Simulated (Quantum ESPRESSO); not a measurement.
# Cr (Im-3m) in Quantum ESPRESSO: further runs

Runs on Cr. Level: PBEsol. Tasks: single point, equation of state.

Program: Quantum ESPRESSO 7.5. These are calculated values, not measurements. Logs are shortened: lines on timing, memory, paths and dates and some standing lists are left out, and cuts for length are marked.

**1. The structure**

The structure is cubic, space group Im-3m (No. 229). Conventional cell: a = 2.969 Å, b = 2.969 Å, c = 2.969 Å, α = 90.00°, β = 90.00°, γ = 90.00°. Cr (site symmetry m-3m) has 8 Cr at 2.57 Å as nearest neighbours.

**2. Single point, PBEsol, collinear spin, ferromagnetic start, 12.30 Å³/atom**

pw.in

```
&CONTROL
  calculation = 'scf'
  prefix = 'pwscf'
  outdir = './tmp'
  pseudo_dir = './pseudo'
  tprnfor = .true.
  tstress = .true.
  disk_io = 'nowf'
/
&SYSTEM
  ibrav = 0
  nat = 1
  ntyp = 1
  ecutwfc = 94
  nbnd = 16
  occupations = 'smearing'
  smearing = 'fd'
  degauss = 0.00367493
  nspin = 2
  starting_magnetization(1) = 0.2143
/
&ELECTRONS
  conv_thr = 2d-10
  electron_maxstep = 120
  mixing_beta = 0.3
/
ATOMIC_SPECIES
Cr    51.9961 Cr.upf
CELL_PARAMETERS angstrom
  -1.4541462833    1.4541462833    1.4541462833
   1.4541462833   -1.4541462833    1.4541462833
   1.4541462833    1.4541462833   -1.4541462833
ATOMIC_POSITIONS crystal
Cr     0.0000000000    0.0000000000    0.0000000000
K_POINTS automatic
12 12 12 0 0 0
```

Potentials or basis: PseudoDojo 0.4.1 SR PBEsol standard.

Launch:

```bash
> OMP_NUM_THREADS=1 pw.x -in pw.in > pw.out
```

pw.out:

```text
This program is part of the open-source Quantum ESPRESSO suite
     for quantum simulation of materials; please cite
         "P. Giannozzi et al., J. Phys.:Condens. Matter 21 395502 (2009);
         "P. Giannozzi et al., J. Phys.:Condens. Matter 29 465901 (2017);
         "P. Giannozzi et al., J. Chem. Phys. 152 154105 (2020);
     in publications or presentations arising from this work. More details at

     Message from routine setup:
     using ibrav=0 with symmetry is DISCOURAGED, use correct ibrav instead

     G-vector sticks info
     --------------------
     sticks:   dense  smooth     PW     G-vecs:    dense   smooth      PW
     Sum         631     631    229                10149    10149    2243

     Using Slab Decomposition

     bravais-lattice index     =            0
     lattice parameter (alat)  =       4.7596  a.u.
     unit-cell volume          =      83.0005 (a.u.)^3
     number of atoms/cell      =            1
     number of atomic types    =            1
     number of electrons       =        14.00
     number of Kohn-Sham states=           16
     kinetic-energy cutoff     =      94.0000  Ry
     charge density cutoff     =     376.0000  Ry
     scf convergence threshold =      2.0E-10
     mixing beta               =       0.3000
     number of iterations used =            8  plain     mixing
     Exchange-correlation= PBESOL
                           (   1   4  10   8   0   0   0)

     celldm(1)=   4.759569  celldm(2)=   0.000000  celldm(3)=   0.000000
     celldm(4)=   0.000000  celldm(5)=   0.000000  celldm(6)=   0.000000

     crystal axes: (cart. coord. in units of alat)
               a(1) = (  -0.577350   0.577350   0.577350 )
               a(2) = (   0.577350  -0.577350   0.577350 )
               a(3) = (   0.577350   0.577350  -0.577350 )

     reciprocal axes: (cart. coord. in units 2 pi/alat)
               b(1) = ( -0.000000  0.866025  0.866025 )
               b(2) = (  0.866025 -0.000000  0.866025 )
               b(3) = (  0.866025  0.866025  0.000000 )

     PseudoPot. # 1 for Cr read from file:
     Cr.upf
     Pseudo is Norm-conserving + core correction, Zval = 14.0
     Generated using ONCVPSP code by D. R. Hamann
     Using radial grid of 1638 points,  6 beta functions with:
                l(1) =   0
                l(2) =   0
                l(3) =   1
                l(4) =   1
                l(5) =   2
                l(6) =   2

     atomic species   valence    mass     pseudopotential
     Cr               14.00    51.99610     Cr( 1.00)

     Starting magnetic structure
     atomic species   magnetization
     Cr              0.214

     48 Sym. Ops., with inversion, found

   Cartesian axes

     site n.     atom                  positions (alat units)
         1        Cr     tau(   1) = (   0.0000000   0.0000000   0.0000000  )

     number of k points=    72  Fermi-Dirac smearing, width (Ry)=  0.0037
                       cart. coord. in units 2pi/alat
        k(    1) = (   0.0000000   0.0000000   0.0000000), wk =   0.0005787
        k(    2) = (   0.0721688   0.0721688   0.0000000), wk =   0.0069444
        k(    3) = (   0.1443376   0.1443376   0.0000000), wk =   0.0069444
        k(    4) = (   0.2165064   0.2165064   0.0000000), wk =   0.0069444
        k(    5) = (   0.2886751   0.2886751   0.0000000), wk =   0.0069444
        k(    6) = (   0.3608439   0.3608439   0.0000000), wk =   0.0069444
[... 64 lines left out ...]
        k(   71) = (  -0.8660254  -0.0721688  -0.0721688), wk =   0.0069444
        k(   72) = (  -0.8660254  -0.8660254  -0.8660254), wk =   0.0005787

     Dense  grid:    10149 G-vectors     FFT dimensions: (  30,  30,  30)

     Generating pointlists ...
     new r_m :   0.4125 (alat units)  1.9633 (a.u.) for type    1

     Initial potential from superposition of free atoms

     starting charge      13.9987, renormalised to      14.0000
     Starting wfcs are   10 randomized atomic wfcs +    6 random wfcs

     Self-consistent Calculation

     iteration #  1     ecut=    94.00 Ry     beta= 0.30
     Davidson diagonalization with overlap
     ethr =  1.00E-02,  avg # of iterations =  5.0

     total energy              =    -177.69785855 Ry
     estimated scf accuracy    <       0.49541236 Ry

     total magnetization       =     0.90 Bohr mag/cell
     absolute magnetization    =     0.91 Bohr mag/cell

     iteration #  2     ecut=    94.00 Ry     beta= 0.30
     Davidson diagonalization with overlap
     ethr =  3.54E-03,  avg # of iterations =  1.0

     total energy              =    -177.75806549 Ry
     estimated scf accuracy    <       0.06456180 Ry

     total magnetization       =     0.95 Bohr mag/cell
     absolute magnetization    =     0.96 Bohr mag/cell

     iteration #  3     ecut=    94.00 Ry     beta= 0.30
     Davidson diagonalization with overlap
     ethr =  4.61E-04,  avg # of iterations =  1.1

     total energy              =    -177.77509475 Ry
     estimated scf accuracy    <       0.02985928 Ry

     total magnetization       =     0.67 Bohr mag/cell
     absolute magnetization    =     0.69 Bohr mag/cell

     iteration #  4     ecut=    94.00 Ry     beta= 0.30
     Davidson diagonalization with overlap
     ethr =  2.13E-04,  avg # of iterations =  1.1

     total energy              =    -177.79207668 Ry
     estimated scf accuracy    <       0.00366662 Ry

     total magnetization       =     0.01 Bohr mag/cell
     absolute magnetization    =     0.07 Bohr mag/cell

     iteration #  5     ecut=    94.00 Ry     beta= 0.30
     Davidson diagonalization with overlap
     ethr =  2.62E-05,  avg # of iterations =  1.3

     total energy              =    -177.79680896 Ry
     estimated scf accuracy    <       0.00428002 Ry

     total magnetization       =     0.20 Bohr mag/cell
     absolute magnetization    =     0.21 Bohr mag/cell

     iteration #  6     ecut=    94.00 Ry     beta= 0.30
     Davidson diagonalization with overlap
     ethr =  2.62E-05,  avg # of iterations =  1.1

     total energy              =    -177.79865357 Ry
     estimated scf accuracy    <       0.00033567 Ry

     total magnetization       =     0.04 Bohr mag/cell
     absolute magnetization    =     0.05 Bohr mag/cell

     iteration #  7     ecut=    94.00 Ry     beta= 0.30
     Davidson diagonalization with overlap
     ethr =  2.40E-06,  avg # of iterations =  1.8

     total energy              =    -177.79879817 Ry
     estimated scf accuracy    <       0.00020250 Ry

     total magnetization       =     0.00 Bohr mag/cell
     absolute magnetization    =     0.01 Bohr mag/cell

     iteration #  8     ecut=    94.00 Ry     beta= 0.30
     Davidson diagonalization with overlap
     ethr =  1.45E-06,  avg # of iterations =  1.0

     total energy              =    -177.79882442 Ry
     estimated scf accuracy    <       0.00002875 Ry

     total magnetization       =     0.01 Bohr mag/cell
     absolute magnetization    =     0.01 Bohr mag/cell

     iteration #  9     ecut=    94.00 Ry     beta= 0.30
     Davidson diagonalization with overlap
     ethr =  2.05E-07,  avg # of iterations =  1.0

     total energy              =    -177.79880707 Ry
     estimated scf accuracy    <       0.00000418 Ry

     total magnetization       =     0.00 Bohr mag/cell
     absolute magnetization    =     0.00 Bohr mag/cell

     iteration # 10     ecut=    94.00 Ry     beta= 0.30
     Davidson diagonalization with overlap
     ethr =  2.99E-08,  avg # of iterations =  2.0

     total energy              =    -177.79882451 Ry
     estimated scf accuracy    <       0.00001028 Ry

     total magnetization       =    -0.01 Bohr mag/cell
     absolute magnetization    =     0.01 Bohr mag/cell

     iteration # 11     ecut=    94.00 Ry     beta= 0.30
     Davidson diagonalization with overlap
     ethr =  2.99E-08,  avg # of iterations =  1.5

     total energy              =    -177.79883133 Ry
     estimated scf accuracy    <       0.00000006 Ry

     total magnetization       =     0.00 Bohr mag/cell
     absolute magnetization    =     0.00 Bohr mag/cell

     iteration # 12     ecut=    94.00 Ry     beta= 0.30
     Davidson diagonalization with overlap
     ethr =  4.27E-10,  avg # of iterations =  1.8

     total energy              =    -177.79883135 Ry
     estimated scf accuracy    <       0.00000003 Ry

     total magnetization       =     0.00 Bohr mag/cell
     absolute magnetization    =     0.00 Bohr mag/cell

     iteration # 13     ecut=    94.00 Ry     beta= 0.30
     Davidson diagonalization with overlap
     ethr =  1.90E-10,  avg # of iterations =  1.0

     total energy              =    -177.79883135 Ry
     estimated scf accuracy    <          3.0E-09 Ry

     total magnetization       =     0.00 Bohr mag/cell
     absolute magnetization    =     0.00 Bohr mag/cell

     iteration # 14     ecut=    94.00 Ry     beta= 0.30
     Davidson diagonalization with overlap
     ethr =  2.17E-11,  avg # of iterations =  1.1

     total energy              =    -177.79883135 Ry
     estimated scf accuracy    <          9.6E-10 Ry

     total magnetization       =    -0.00 Bohr mag/cell
     absolute magnetization    =     0.00 Bohr mag/cell

     iteration # 15     ecut=    94.00 Ry     beta= 0.30
     Davidson diagonalization with overlap
     ethr =  6.83E-12,  avg # of iterations =  1.0

     Magnetic moment per site  (integrated on atomic sphere of radius R)
     atom   1 (R=0.412)  charge= 12.2535  magn= -0.0000

     End of self-consistent calculation

     Number of k-points >= 100: set verbosity='high' to print the bands.

     the Fermi energy is    18.1037 ev

!    total energy              =    -177.79883135 Ry
     estimated scf accuracy    <          1.4E-10 Ry
     smearing contrib. (-TS)   =      -0.00042917 Ry
     internal energy E=F+TS    =    -177.79840217 Ry

     The total energy is F=E-TS. E is the sum of the following terms:
     one-electron contribution =     -58.70392409 Ry
     hartree contribution      =      36.74119285 Ry
     xc contribution           =     -26.04931861 Ry
     ewald contribution        =    -129.78635232 Ry

     total magnetization       =    -0.00 Bohr mag/cell
     absolute magnetization    =     0.00 Bohr mag/cell

     convergence has been achieved in  15 iterations

     Forces acting on atoms (cartesian axes, Ry/au):

     atom    1 type  1   force =     0.00000000    0.00000000    0.00000000

     Total force =     0.000000     Total SCF correction =     0.000000

     Computing stress (Cartesian axis) and pressure

          total   stress  (Ry/bohr**3)                   (kbar)     P=     -226.76
  -0.00154151  -0.00000000  -0.00000000         -226.76       -0.00       -0.00
  -0.00000000  -0.00154151  -0.00000000           -0.00     -226.76       -0.00
  -0.00000000   0.00000000  -0.00154151           -0.00        0.00     -226.76

=------------------------------------------------------------------------------=
   JOB DONE.
=------------------------------------------------------------------------------=
```

It took 53 s on 1 thread of Arm Neoverse V1, shared host; peak memory 0.08 GiB.

Results:

```yaml
Free_energy: -2419.0763 eV
Pressure: -22.7 GPa
Band_gap_on_the_k_mesh: none (metal or under the smearing width)
Net_moment: 0.00 μB per cell
Absolute_moment: 0.00 μB per cell
Valence_electrons_inside_the_program's_atomic_spheres: Cr 12.25
```

Caveat: the starting moments collapsed, and a magnetic state may lie lower.

**3. Single point, PBEsol, collinear spin, ferromagnetic start, 12.56 Å³/atom**

Changes to pw.in since step 2:

```diff
@@ -29,5 +29,5 @@
 CELL_PARAMETERS angstrom
-  -1.4541462833    1.4541462833    1.4541462833
-   1.4541462833   -1.4541462833    1.4541462833
-   1.4541462833    1.4541462833   -1.4541462833
+  -1.4643870875    1.4643870875    1.4643870875
+   1.4643870875   -1.4643870875    1.4643870875
+   1.4643870875    1.4643870875   -1.4643870875
 ATOMIC_POSITIONS crystal
```

Potentials or basis: PseudoDojo 0.4.1 SR PBEsol standard.

Launch:

```bash
> OMP_NUM_THREADS=1 pw.x -in pw.in > pw.out
```

Run time: 53 s. Hardware: 1 thread of Arm Neoverse V1, shared host; peak memory 0.08 GiB.

Results (log left out):

```
Free energy                                           : -2419.0364 eV
Pressure                                              : -26.3 GPa
Band gap on the k mesh                                : none (metal or under the smearing width)
Net moment                                            : 0.00 μB per cell
Absolute moment                                       : 0.00 μB per cell
Valence electrons inside the program's atomic spheres : Cr 12.27
```

Caveat: the starting moments collapsed, and a magnetic state may lie lower.

**4. Single point, PBEsol, collinear spin, ferromagnetic start, 12.82 Å³/atom**

Changes to pw.in since step 3:

```diff
@@ -29,5 +29,5 @@
 CELL_PARAMETERS angstrom
-  -1.4643870875    1.4643870875    1.4643870875
-   1.4643870875   -1.4643870875    1.4643870875
-   1.4643870875    1.4643870875   -1.4643870875
+  -1.4744866279    1.4744866279    1.4744866279
+   1.4744866279   -1.4744866279    1.4744866279
+   1.4744866279    1.4744866279   -1.4744866279
 ATOMIC_POSITIONS crystal
```

Launch:

```bash
> OMP_NUM_THREADS=1 pw.x -in pw.in > pw.out
```

Run time: 54 s. Hardware: 1 thread of Arm Neoverse V1, shared host; peak memory 0.08 GiB.

It converged, with:

| Property | Result |
| --- | --- |
| Free energy | -2418.9909 eV |
| Pressure | -29.5 GPa |
| Band gap on the k mesh | none (metal or under the smearing width) |
| Net moment | 0.00 μB per cell |
| Absolute moment | 0.00 μB per cell |
| Valence electrons inside the program's atomic spheres | Cr 12.28 |

Caveat: the starting moments collapsed, and a magnetic state may lie lower.

**5. Single point, PBEsol, collinear spin, ferromagnetic start, 13.08 Å³/atom**

Changes to pw.in since step 4:

```diff
@@ -29,5 +29,5 @@
 CELL_PARAMETERS angstrom
-  -1.4744866279    1.4744866279    1.4744866279
-   1.4744866279   -1.4744866279    1.4744866279
-   1.4744866279    1.4744866279   -1.4744866279
+  -1.4844496776    1.4844496776    1.4844496776
+   1.4844496776   -1.4844496776    1.4844496776
+   1.4844496776    1.4844496776   -1.4844496776
 ATOMIC_POSITIONS crystal
```

Launch:

```bash
> OMP_NUM_THREADS=1 pw.x -in pw.in > pw.out
```

Run time: 55 s. Hardware: 1 thread of Arm Neoverse V1, shared host; peak memory 0.09 GiB.

Results (log left out):

| Item | Value |
| --- | --- |
| Free energy | -2418.9404 eV |
| Pressure | -32.3 GPa |
| Band gap on the k mesh | none (metal or under the smearing width) |
| Net moment | 0.00 μB per cell |
| Absolute moment | 0.00 μB per cell |
| Valence electrons inside the program's atomic spheres | Cr 12.30 |

Caveat: the cell as given lies far from equilibrium; the starting moments collapsed, and a magnetic state may lie lower.

**6. Single point, PBEsol, collinear spin, ferromagnetic start, 13.35 Å³/atom**

Changes to pw.in since step 5:

```diff
@@ -29,5 +29,5 @@
 CELL_PARAMETERS angstrom
-  -1.4844496776    1.4844496776    1.4844496776
-   1.4844496776   -1.4844496776    1.4844496776
-   1.4844496776    1.4844496776   -1.4844496776
+  -1.4942807567    1.4942807567    1.4942807567
+   1.4942807567   -1.4942807567    1.4942807567
+   1.4942807567    1.4942807567   -1.4942807567
 ATOMIC_POSITIONS crystal
```

Potentials or basis: PseudoDojo 0.4.1 SR PBEsol standard.

Launch:

```bash
> OMP_NUM_THREADS=1 pw.x -in pw.in > pw.out
```

Wall time 45 s (1 thread of Arm Neoverse V1, shared host); peak memory 0.09 GiB.

Results (log left out):

| Item | Value |
| --- | --- |
| Free energy | -2418.8857 eV |
| Pressure | -34.8 GPa |
| Band gap on the k mesh | none (metal or under the smearing width) |
| Net moment | 0.00 μB per cell |
| Absolute moment | 0.00 μB per cell |
| Valence electrons inside the program's atomic spheres | Cr 12.31 |

Caveat: the cell as given lies far from equilibrium; the starting moments collapsed, and a magnetic state may lie lower.

**7. Single point, PBEsol, collinear spin, ferromagnetic start, 13.61 Å³/atom**

Changes to pw.in since step 6:

```diff
@@ -29,5 +29,5 @@
 CELL_PARAMETERS angstrom
-  -1.4942807567    1.4942807567    1.4942807567
-   1.4942807567   -1.4942807567    1.4942807567
-   1.4942807567    1.4942807567   -1.4942807567
+  -1.5039841504    1.5039841504    1.5039841504
+   1.5039841504   -1.5039841504    1.5039841504
+   1.5039841504    1.5039841504   -1.5039841504
 ATOMIC_POSITIONS crystal
```

Launch:

```bash
> OMP_NUM_THREADS=1 pw.x -in pw.in > pw.out
```

It took 56 s on 1 thread of Arm Neoverse V1, shared host; peak memory 0.09 GiB.

Results (log left out):

```yaml
Free_energy: -2418.8272 eV
Pressure: -36.9 GPa
Band_gap_on_the_k_mesh: none (metal or under the smearing width)
Net_moment: 0.00 μB per cell
Absolute_moment: 0.00 μB per cell
Valence_electrons_inside_the_program's_atomic_spheres: Cr 12.33
```

Caveat: the cell as given lies far from equilibrium; the starting moments collapsed, and a magnetic state may lie lower.

**8. Single point, PBEsol, collinear spin, ferromagnetic start, 13.87 Å³/atom**

Changes to pw.in since step 7:

```diff
@@ -29,5 +29,5 @@
 CELL_PARAMETERS angstrom
-  -1.5039841504    1.5039841504    1.5039841504
-   1.5039841504   -1.5039841504    1.5039841504
-   1.5039841504    1.5039841504   -1.5039841504
+  -1.5135639255    1.5135639255    1.5135639255
+   1.5135639255   -1.5135639255    1.5135639255
+   1.5135639255    1.5135639255   -1.5135639255
 ATOMIC_POSITIONS crystal
```

Launch:

```bash
> OMP_NUM_THREADS=1 pw.x -in pw.in > pw.out
```

Wall time 58 s (1 thread of Arm Neoverse V1, shared host); peak memory 0.09 GiB.

It converged, with:

| Item | Value |
| --- | --- |
| Free energy | -2418.7654 eV |
| Pressure | -38.8 GPa |
| Band gap on the k mesh | none (metal or under the smearing width) |
| Net moment | 0.00 μB per cell |
| Absolute moment | 0.00 μB per cell |
| Valence electrons inside the program's atomic spheres | Cr 12.34 |

Caveat: the cell as given lies far from equilibrium; the starting moments collapsed, and a magnetic state may lie lower.

**9. Equation of state, PBEsol, collinear spin, ferromagnetic start**

Potentials or basis: PseudoDojo 0.4.1 SR PBEsol standard.

This step only gathers the single runs of the series.

Results:

* Equilibrium volume: 11.16 Å³/atom (rough: see the caveat)
* Bulk modulus: 287 GPa (rough)

Energy against volume, from the lowest point:
| volume (Å³/atom) | energy (meV/atom) |
| --- | --- |
| 12.299 | 0.00 |
| 12.561 | 39.95 |
| 12.823 | 85.47 |
| 13.084 | 135.89 |
| 13.346 | 190.63 |
| 13.608 | 249.14 |
| 13.870 | 310.95 |

Caveat: the minimum lies near or beyond the end of the volumes run.
